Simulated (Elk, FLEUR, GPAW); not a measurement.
Ba: programs and potentials compared

```xyz
1
Lattice="-2.5065 2.5065 2.5065 2.5065 -2.5065 2.5065 2.5065 2.5065 -2.5065" Properties=species:S:1:pos:R:3 pbc="T T T"
Ba    0.0000    0.0000    0.0000
```

Alike in all runs: task band structure; functional PBE; k mesh 8 × 8 × 8; occupations fermi-dirac, width 0.05 eV; no spin polarisation; no spin-orbit coupling.

| program and potentials | plane-wave cutoff (eV) | notes | band gap (eV) |
| --- | --- | --- | --- |
| Elk, all-electron APW+lo | - | - | no gap |
| GPAW, PAW data sets generated for this functional | 600 | - | no gap |
| FLEUR, all-electron, FLAPW | - | - | no gap |

None finds a gap.

The functional is the same throughout but for its coding, so the spread measures potentials, basis and numerics; runs on potential files found faulty are left out.

Time and hardware: 3 timed runs behind this took 11 to 29 s of wall time each, on 1 to 4 threads of Arm Neoverse V2 or Intel Xeon Platinum 8375C (Ice Lake). The hosts were shared with other jobs.
